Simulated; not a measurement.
# Two runs on SbAs

The cell is COD entry 9001315, as deposited and not checked against the literature; nothing was relaxed. The listed cell was then made from it by scaling, straining or moving an atom.

First run: DFT, PBE, all-electron PAW with datasets made for the crystal, scalar-relativistic.

Command: `dft run input.yaml --threads 1 --pin off --max-ram 2048MiB --backend cpu --events-out ev --progress --plain --runs-dir out` The run took 6.2 s on 1 thread of Intel(R) Xeon(R) Platinum 8488C (Sapphire Rapids), on a shared host, peak memory 0.51 GiB.

```yaml
crystal:
  lattice:
    - [1.9855462169, 1.1463556428, 3.563508745]
    - [-1.9855462169, 1.1463556428, 3.563508745]
    - [0.0, -2.2927112857, 3.563508745]
  atoms:
    - { symbol: Sb, position: [0.5, 0.5, 0.5] }
    - { symbol: As, position: [0.0, 0.0, 0.0] }
kpoints:
  mp_grid: { grid: [11, 11, 11] }
scf:
  occupations: { method: fermi_dirac, width: 0.05 }
hamiltonian:
  xc: pbe
  pseudopotentials: { kind: all_electron, datasets: crystal }
output:
  forces: true
  stress: true
  eigenvalues: true
  efg: { contact_densities: true }
```

Result: converged; pressure 1.69 GPa; no gap on the k mesh; 9 SCF iterations.

Spin–orbit coupling is left out, though it moves levels of the heavy atoms by tenths of an eV or more.

A second input differs as follows:

```diff
@@ -10,5 +10,5 @@
   mp_grid: { grid: [11, 11, 11] }
 scf:
-  occupations: { method: fermi_dirac, width: 0.05 }
+  max_iter: 50
 hamiltonian:
   xc: pbe
```

Q: What is wrong with it, and what does the program do?

A: The fault is no occupation method. The run refused before any iteration. The log ends:
```
Error: YAML parse error: `scf.occupations.method` is required: fixed only where the cell keeps a band gap throughout the run, explicit beside scf.occupations.values (under evaluate: without them), else a smearing such as fermi_dirac (scf.occupations.width is optional; its entry in the input reference gives the default)
```
